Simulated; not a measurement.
## Y on a Mg site in GdMgNi4

Level of theory: PBE, collinear spin, scalar-relativistic; plane waves to 420 eV (PAW set soft_2), k-mesh 3×3×3.

The relaxed host crystal (no gap at this level of theory):

```
CELL_PARAMETERS angstrom
0.00000 3.51521 3.51521
3.51521 0.00000 3.51521
3.51521 3.51521 0.00000
ATOMIC_POSITIONS crystal
Gd 0.00000 0.00000 0.00000
Mg 0.25000 0.25000 0.25000
Ni 0.62378 0.12867 0.62378
Ni 0.62378 0.62378 0.12867
Ni 0.62378 0.62378 0.62378
Ni 0.12867 0.62378 0.62378
```

Supercell of 24 atoms, rows of the matrix [[-1,1,1],[-1,1,-1],[-1,-1,1]] times the cell vectors; Y on a Mg site at (0.250, 0.250, 0.250) in fractions of the cell above. Atoms are relaxed at the host's cell, from a start shaken by 0.05 Å near the defect. The cell loses 1 of its 4 Mg, so this is a heavily doped crystal.

How does the lattice relax around the defect?

Distances from the Y atom (Å), by shell of the perfect crystal:

```csv
shell,perfect crystal,"relaxed, charge 0"
12 Ni,2.91,2.93
4 Gd,3.04,3.11
```

| charge | moment of the cell (μB) | moment on Y (μB) | gap of the cell on the mesh (eV) |
| --- | --- | --- | --- |
| 0 | 27.83 | 0.02 | 0.00 |

Formation energy of the neutral defect: -0.32 eV, taking atoms from and to the elements' standard states (no corrections for gases), so it belongs to those chemical potentials alone.

A negative value doesn't mean that the atoms enter by themselves: with the elements as reservoirs, compounds of them would form first.

Caveats: Gd without a U keeps its half-filled shell, but its 4f levels lie too near the Fermi level; open f or d shells may hold a state above the lowest; small supercell, so energies and levels can be off by tenths of an eV; one random start near the defect, so other minima are possible.

Wall times, where recorded: PBE cell relaxation (6 atoms), 29 s; PBE single point (24 atoms), 33 s; PBE relaxation (24 atoms), 6.8 min. They ran on 8 threads of Arm Neoverse V2. Launch command: `dft run input.yaml --threads 8 --pin off --max-ram 14336MiB --backend cpu --events-out ev --progress --plain --runs-dir out`. The times give a sense of scale, and aren't a controlled comparison. The machines were shared, so the times are rough. The program was a development build.
